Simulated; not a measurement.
# InSb: the cost of one run

Computed with an electronic-structure code (DFT PBEsol, scalar-relativistic, plane waves, PAW, unless a step's input says otherwise).

14 further runs of the same task are left out: 14 set aside as unsound or not needed. Runs told in other sessions of the task aren't counted.

## 1. The structure to begin with

The structure is orthorhombic, space group Pmmm (No. 47). Conventional cell: a = 3.017 Å, b = 3.195 Å, c = 5.587 Å, α = 90.00°, β = 90.00°, γ = 90.00°. In (site symmetry mmm) is surrounded by 4 In at 3.02 to 3.20 Å and 4 Sb at 3.22 Å. Around Sb (site symmetry mmm) lie 4 Sb at 3.02 to 3.20 Å and 4 In at 3.22 Å.

Coordinates:

```
In Sb
1.0
     3.01735    0.00000    0.00000
     0.00000    5.58742    0.00000
     0.00000    0.00000    3.19532
In Sb
1 1
Direct
  0.00000 0.00000 0.87480
  0.00000 0.50000 0.37520
```

It goes back to an entry of the Materials Project, which need not be the stable form.

This cell was relaxed beforehand with the same method: volume 26.94 Å³/atom, gap on the mesh none (metal).

## 2. The scan

Atoms count from 1 in the order of the input.

The energy is mapped over a free internal coordinate and the cell.

- shift of Sb2 along [0 0 1], its symmetry partners moved as symmetry demands (measured in the relaxed cell): 7 values from −0.15 to 0.15 Å
- volume per atom at fixed shape: 7 values from 24.78 to 29.09 Å³

Nothing else is relaxed (all other coordinates fixed). Energies count from the relaxed crystal. Points are written as (first, second).

## 3. Grid point (0.15 Å, 24.78 Å³)

input.yaml

```yaml
crystal:
  lattice:
    - [2.934624322, 0.0, 0.0]
    - [0.0, 5.4342305129, 0.0]
    - [0.0, 0.0, 3.1077117398]
  atoms:
    - { symbol: In, position: [0.0, 0.0, 0.8748044108] }
    - { symbol: Sb, position: [0.0, 0.5, 0.422139249] }
basis:
  ecutwfc: 420
kpoints:
  mp_grid: { grid: [14, 8, 14] }
hamiltonian:
  xc: pbesol
  pseudopotentials: { kind: paw, paw: { folder: soft_1 } }
scf:
  occupations: { method: gaussian, width: 0.15 }
output:
  forces: true
  stress: true
  eigenvalues: true
```

Started as:

```sh
$ dft run input.yaml --threads 2 --pin off --max-ram 4096MiB --backend cpu --events-out ev --progress --plain --runs-dir out
```

**Question.** How long does this run take on 2 threads of Arm Neoverse N1, shared host, and how much memory does it need?

About 24 s, with a peak of 0.54 GiB.
